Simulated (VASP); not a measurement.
Si (a cell with a defect): single point with LDA

The system is Si (a cell with a defect).

```xyz
23
Lattice="0.0000 8.1555 8.1555 5.4370 0.0000 5.4370 5.4370 5.4370 0.0000" Properties=species:S:1:pos:R:3 pbc="T T T"
Si    2.7347   10.8731    8.1541
Si    2.7292    8.1554   10.8633
Si    5.4323    2.7240    2.7087
Si    0.0045    2.6916    2.6873
Si    2.7581    5.4263    2.6837
Si    2.7506    2.6947    5.4203
Si    5.4439    5.4311    5.4269
Si    0.0584    5.4562    5.4552
Si    2.6956    8.1350    5.4720
Si    2.7001    5.4663    8.1370
Si    5.4418    8.1599    8.1589
Si    1.3251    1.3027    1.2961
Si    4.1562    4.1385    1.2783
Si    4.1362    1.3052    4.1124
Si    6.8126    4.0668    4.0634
Si    1.3863    4.0600    4.0486
Si    4.0662    6.8024    4.0810
Si    4.0671    4.0830    6.7966
Si    6.8046    6.7981    6.7933
Si    1.2664    6.8974    6.9051
Si    4.0897    9.5248    6.7748
Si    4.0905    6.7755    9.5243
Si    6.8141    9.5203    9.5217
```

```json
{
 "Program": "VASP 6.6.1",
 "Task": "single point",
 "Functional": "LDA",
 "Potentials or basis": "VASP PAW LDA potentials, release 64 (Si)",
 "Cutoff": "350 eV",
 "k mesh": "2 × 3 × 3",
 "Occupations": "gaussian, width 0.03 eV",
 "Spin": "collinear spin, ferromagnetic start",
 "Starting moments": "[0.0, 0.0, 0.0, 0.0, 0.0, 0.0, 0.0, 0.0, 0.0, 0.0, 0.0, 0.75, 0.75, 0.75, 0.0, 0.0, 0.0, 0.0, 0.0, 0.75, 0.0, 0.0, 0.0] μB",
 "Fixed moment": "3 μB",
 "Dq": "1",
 "Further INCAR settings": "LREAL = Auto; ALGO = Normal; EDIFF = 1e-05; ISYM = 0; NELECT = 91.0"
}
```

```
Largest force                                         : 0.085 eV/Å
Net moment                                            : 3.00 μB per cell
Site moments                                          : Si +0.03, +0.05, +0.04, +0.12, +0.17 μB
Valence electrons inside the program's atomic spheres : Si 1.67, 1.68, 1.61, 1.69, 1.62
```

Forces on the atoms (eV/Å):
```
Si  -0.002  0.005 -0.015
Si   0.002 -0.009  0.007
Si   0.012 -0.007  0.000
Si  -0.013  0.009  0.011
Si  -0.005  0.004 -0.001
Si  -0.010  0.005  0.008
Si  -0.009  0.012  0.009
Si  -0.022  0.002  0.001
Si   0.000  0.000 -0.004
Si  -0.002  0.002 -0.002
Si   0.012 -0.012 -0.013
Si   0.055  0.044  0.048
Si  -0.052 -0.039  0.053
Si  -0.041  0.037 -0.037
Si  -0.001  0.005  0.004
Si   0.006  0.001  0.005
Si  -0.002 -0.004 -0.007
Si   0.000 -0.003 -0.002
Si   0.011 -0.002 -0.001
Si   0.041 -0.036 -0.041
Si   0.006 -0.014  0.001
Si   0.007  0.004 -0.018
Si   0.007 -0.005 -0.005
```

Wall time 3.1 min on 1 thread of Intel(R) Xeon(R) 6975P-C (Granite Rapids) (shared host), peak memory 0.42 GiB.

Caveat: the cell was measured hot, at 618 K; the total moment is fixed, so each spin has its own Fermi level.
